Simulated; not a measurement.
Co: the effect of fixed moment

Crystal: Co.

```
Co
1.0
     2.47200    0.00000    0.00000
    -1.23600    2.14081    0.00000
     0.00000    0.00000    4.02114
Co
2
Direct
  0.66667 0.33333 0.75000
  0.33333 0.66667 0.25000
```

Alike in all runs:

| Quantity | Value |
| --- | --- |
| Program | unnamed code |
| Task | single point |
| Functional | PBE |
| Potentials or basis | built-in PAW |
| Cutoff | 420 eV (not typed: the program's choice for these potentials) |
| k mesh | 10 × 10 × 6 |
| Occupations | fermi-dirac, width 0.05 eV |

Q: One run gave: energy over the lowest run 104.6 meV/atom; pressure -2.6 GPa. Which fixed moment did it use?
A. 5
B. 2
C. 3
D. 6
E. 8

A: B.

```csv
fixed moment,spin,starting moments,energy over the lowest run (meV/atom),pressure (GPa)
0,"collinear spin, program default start",-,211.0,-7.0
1,"collinear spin, ferromagnetic start","[0.5, 0.5] μB",178.3,-6.0
2,"collinear spin, ferromagnetic start","[1.0, 1.0] μB",104.6,-2.6
3,"collinear spin, ferromagnetic start","[1.5, 1.5] μB",0.0,3.0
4,"collinear spin, ferromagnetic start","[2.0, 2.0] μB",131.5,13.4
5,"collinear spin, ferromagnetic start","[2.5, 2.5] μB",718.8,29.2
6,"collinear spin, ferromagnetic start","[3.0, 3.0] μB",1902.7,52.0
8,"collinear spin, ferromagnetic start","[4.0, 4.0] μB",6097.2,120.6
```

Caveats: the total moment is fixed, so each spin has its own Fermi level; the thresholds are loose for stress; the pressure on the cell as given is tens of GPa (some runs).

Timing: 8 timed runs behind this (PBE single point; inputs of 2 atoms) took 1 to 3.3 s of wall time each (median 2.3 s), on 2 threads of Arm Neoverse V1. Launch command: `dft run input.yaml --threads 2 --pin off --max-ram 5632MiB --backend cpu --events-out ev --progress --plain --runs-dir out`. The hosts were shared, so the times are rough. The program was a development build.
